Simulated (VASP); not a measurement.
Runs of VASP 6.6.1 on Na3PaF8. Symmetry: I4/mmm, No. 139, tetragonal system. Conventional cell: a = 5.493 Å, b = 5.493 Å, c = 10.970 Å, α = 90.00°, β = 90.00°, γ = 90.00°. Na (site symmetry -4m2) has 8 F at 2.43 Å as nearest neighbours. Na (site symmetry 4/mmm) has 8 F at 2.44 Å as nearest neighbours. Pa (site symmetry 4/mmm) has 8 F at 2.22 Å as nearest neighbours. F (site symmetry m) is surrounded by 1 Pa at 2.22 Å and 3 Na at 2.43 to 2.44 Å. The cell comes from a database or a generator and needn't be the stable form of this composition.

```tsv
task	level	cell	smearing	gap on the mesh (eV)	pressure (GPa)	largest force (eV/Å)
single point	PBE	ions relaxed at fixed cell	fermi-dirac 0.02 eV	(a)	1.0	0.04
electric field gradients	r2SCAN	as given	fermi-dirac 0.02 eV	4.86	-2.5	(b)
electric field gradients	PBE	as given	gaussian 0.005 eV	4.39	1.6	0.47
electric field gradients	PBE	as given	fermi-dirac 0.02 eV	4.39	1.6	0.47
```

Alike in all rows: potentials or basis VASP PAW PBE potentials, release 64 (Na_pv, Pa, F); no spin polarisation; k mesh 5 × 5 × 5; cutoff (eV) 520.

**Question.** Estimate the missing entries.

**Answer.** (a) 4.35; (b) 0.06.

Caveats: spin-orbit coupling is left out, which moves the levels of the heavy elements; an odd mesh through Γ misses points on the zone boundary, where band edges often lie; the PAW data sets were made with another functional, which shifts forces and pressure a little (some runs).

A k mesh can miss the band edges, and the runs leave out spin-orbit coupling on Pa.

Run times: 4 timed runs behind this (inputs of 12 atoms) needed 4.3 to 29 min of wall time each, on one MPI rank of AMD EPYC 9R45 (Zen 5). For example: PBE single point, 4.3 min. Launch command: `mpirun -np 1 vasp_std > vasp.out`. The hosts were shared with other jobs, which can slow a run.
